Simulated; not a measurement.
# AlCu: the effect of functional

AlCu:

```xyz
2
Lattice="2.9570 0.0000 0.0000 0.0000 2.9570 0.0000 0.0000 0.0000 2.9570" Properties=species:S:1:pos:R:3 pbc="T T T"
Cu    1.4785    1.4785    1.4785
Al    0.0000    0.0000    0.0000
```

The cell comes from a database or a generator and needn't be the stable form of this composition.

The cell isn't the ideal one: volume scaled by 0.96.

Alike in all runs:

* Program: an electronic-structure code
* Task: single point
* Potentials or basis: all-electron LAPW, scalar-relativistic
* Cutoff: 241 eV (chosen from the basis error)
* Basis error allowed: 0.001 eV/atom
* k mesh: 9 × 9 × 9
* Occupations: fermi-dirac, width 0.05 eV
* Spin: no spin polarisation

Question: One run gave: pressure -4.2 GPa. Which functional did it use?
A. LDA
B. PBEsol
C. r2SCAN

Answer: A.

```tsv
functional	pressure (GPa)
LDA	-4.2
PBEsol	0.0
r2SCAN	0.1
```

Runs at the PBE level aren't shown here.

Wall times with 2 atoms in the input: PBEsol single point, 7 s; r2SCAN single point, 8 s; LDA single point, 12 s. They ran on one thread of Intel Xeon at 2.7 GHz. This isn't a like-for-like benchmark. The hosts were shared with other jobs. The program was a development build.
